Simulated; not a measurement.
## LaAl₂Ge₂

Level of theory: DFT, PBE, scalar-relativistic, no spin polarisation; plane waves to 420 eV with PAW datasets, 8×8×4 k-mesh, Gaussian smearing of 0.05 eV; PAW files: the program's generated set soft_2.

```
La Al Ge
1.0
     4.32242    0.00000    0.00000
    -2.16121    3.74332    0.00000
     0.00000    0.00000    7.04149
La Al Ge
1 2 2
Direct
  0.00000 0.00000 0.00000
  0.33333 0.66667 0.63820
  0.66667 0.33333 0.36180
  0.33333 0.66667 0.27007
  0.66667 0.33333 0.72993
```

The chain of runs began from a cell as deposited in COD, expanded in volume.

The cell has space group P-3m1 (read at 0.01 Å). In it the stress is 0.00, 0.00, -0.03, 0.00, 0.00, 0.00 GPa and the largest force component 0.001 eV/Å. Each change below starts from this cell, without further relaxation. Stress is in GPa, positive in compression, in the order xx, yy, zz, yz, xz, xy; energies are counted from the cell above and are free energies with the smearing's entropy, which match forces and stress in a metal.

**Question.** One atom was moved along a Cartesian axis, and these forces appeared. Which atom, and about how far?
```
atom  Fx (eV/Å)      Fy      Fz
 La1      0.242   0.019  -0.025
 Al2      0.002  -0.003  -0.017
 Al3      0.614  -0.089   0.047
 Ge4     -0.890   0.078  -0.007
 Ge5      0.032  -0.005   0.001
```

**Answer.** Atom 4 (Ge) is moved by 0.12 Å along x; the energy changes by 53.1 meV per cell.

**Question.** What happens when atom 5 (Ge) is moved by 0.12 Å along x?

**Answer.** The energy changes by 53.1 meV per cell, and the force on it along the shift is -0.890 eV/Å (−F/u = 7.42 eV/Å²). Stress: 0.32, 0.12, 0.06, -0.16, -0.09, 0.83.
```tsv
atom	Fx (eV/Å)	Fy	Fz
La1	0.242	-0.019	0.025
Al2	0.614	0.089	-0.047
Al3	0.002	0.003	0.017
Ge4	0.032	0.005	-0.001
Ge5	-0.890	-0.078	0.007
```
In a harmonic crystal the energy would rise by −½F·u = ½ × 7.42 × 0.12² eV = 53.4 meV, which matches.

**Question.** What stress follows from an engineering strain of 3 % in yz, atoms carried along?

**Answer.** 0.65, -0.53, 0.04, -1.59, 0.00, 0.00 GPa; the energy changes by 17.1 meV per cell.
```tsv
atom	Fx (eV/Å)	Fy	Fz
La1	0.000	0.000	0.000
Al2	0.000	0.088	-0.006
Al3	0.000	-0.088	0.006
Ge4	0.000	0.017	0.006
Ge5	0.000	-0.017	-0.006
```
The change of the stress over the strain gives a clamped-atom stiffness of about 53 GPa for this component.
In a harmonic crystal the energy would rise by V(½Cε² − σ₀ε), with σ₀ the stress of the unstrained cell, = 16.9 meV, which matches.

**Question.** What stress follows from an engineering strain of 2 % in yz, atoms carried along?

**Answer.** 0.43, -0.37, 0.00, -1.07, 0.00, 0.00 GPa; the energy changes by 7.7 meV per cell.
```
atom  Fx (eV/Å)      Fy      Fz
 La1      0.000   0.000   0.000
 Al2      0.000   0.059  -0.003
 Al3      0.000  -0.059   0.003
 Ge4      0.000   0.011   0.002
 Ge5      0.000  -0.011  -0.002
```
The change of the stress over the strain gives a clamped-atom stiffness of about 53 GPa for this component.
In a harmonic crystal the energy would rise by V(½Cε² − σ₀ε), with σ₀ the stress of the unstrained cell, = 7.6 meV, which matches.

**Question.** All atoms and the cell are disturbed at random:
```
CELL_PARAMETERS angstrom
4.36960 0.01281 0.00266
-2.17371 3.76396 -0.00798
0.00433 -0.01251 6.99144
ATOMIC_POSITIONS crystal
La 0.01083 0.00787 0.00391
Al 0.33399 0.65709 0.63978
Al 0.65771 0.32765 0.34667
Ge 0.33544 0.65546 0.28004
Ge 0.66204 0.35192 0.72960
```
Give the energy change, the stress and the forces.

**Answer.** 129.6 meV per cell; stress 0.30, -0.99, 0.18, 0.10, 0.54, -1.38 GPa.
```
atom  Fx (eV/Å)      Fy      Fz
 La1     -0.182  -0.122  -0.162
 Al2     -0.534   0.513   0.216
 Al3      0.404  -0.081   0.490
 Ge4     -0.423   0.292  -0.478
 Ge5      0.735  -0.602  -0.066
```

**Question.** All atoms and the cell are disturbed at random:
```xyz
5
Lattice="4.2632 -0.0028 0.0022 -2.1340 3.7410 -0.0161 0.0036 -0.0283 7.0933" Properties=species:S:1:pos:R:3 pbc="T T T"
La    0.0594   -0.0254    0.0135
Al   -0.0357    2.5307    4.4900
Al    2.1499    1.2358    2.5523
Ge   -0.0302    2.4483    1.8966
Ge    2.1224    1.2306    5.2063
```
Give the energy change, the stress and the forces.

**Answer.** 52.9 meV per cell; stress 1.12, 0.87, -0.45, 0.29, -0.33, 0.63 GPa.
```
atom  Fx (eV/Å)      Fy      Fz
 La1     -0.385   0.080  -0.084
 Al2      0.171  -0.247   0.050
 Al3     -0.293  -0.258   0.235
 Ge4      0.488   0.296   0.094
 Ge5      0.019   0.129  -0.295
```

These numbers lack spin–orbit coupling. The cell is a metal with an odd number of electrons, and spin polarisation wasn't tried.

Cost: 7 timed runs behind this (PBE single point; inputs of 5 atoms) took 16 to 72 s of wall time each (median 34 s), on 4 threads of Intel Xeon at 2.5 GHz (Skylake/Cascade Lake). Launch command: `dft run input.yaml --threads 4 --pin off --max-ram 8192MiB --backend cpu --events-out ev --progress --plain --runs-dir out`. The hosts were shared with other jobs. The program was a development build.
